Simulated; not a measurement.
# TiPd: all-electron results

```
Ti Pd
1.0
     3.18000    0.00000    0.00000
     0.00000    3.18000    0.00000
     0.00000    0.00000    3.18000
Ti Pd
1 1
Direct
  0.50000 0.50000 0.50000
  0.00000 0.00000 0.00000
```

Atoms are numbered in the order listed.

The cell is COD entry 1523469, as deposited and not checked against the literature; nothing was relaxed.

Spin polarisation is left out, and whether a magnetic state lies lower isn't shown here.

All numbers are computed: DFT, PBE, all-electron LAPW, scalar-relativistic; DFT, PBE, PAW with the program's default frozen-core files, scalar-relativistic.

For LAPW: a Γ-centred 13×13×13 k mesh, Fermi–Dirac smearing of 0.08 eV, basis error target 0.5 meV/atom, no spin polarisation. PAW takes a cutoff of 420 eV at this cell. The runs share mesh, smearing and spin set-up. Values come from LAPW unless marked.

```yaml
Pressure_at_this_cell: -0.47 GPa
Band_gap: "none: bands cross the Fermi level, a metal"
Volume_per_atom: 16.08 Å³
```

**Question.** Predict this quantity. Löwdin charges (with 0.57 e of the cell spilling out of the atomic basis, so their sizes and signs hang on that basis).

**Answer.** Ti1 -0.20, Pd2 0.77 e.

**Question.** Bader charges (from the PAW run): what does the calculation give?

**Answer.** Ti1 +1.32, Pd2 -1.32 e.

**Question.** Density of states at the Fermi level (0.2 eV bin): what does the calculation give?

**Answer.** 3.17 states/eV per cell.

Of two timed runs behind this (inputs of 2 atoms), the shorter needed 13 s of wall time and the longer 35 s, on one thread of Arm Neoverse V2. Launch command: `dft run input.yaml --threads 1 --pin off --max-ram 2048MiB --backend cpu --events-out ev --progress --plain --runs-dir out`. The hosts were shared, so the times are rough. The program was a development build.
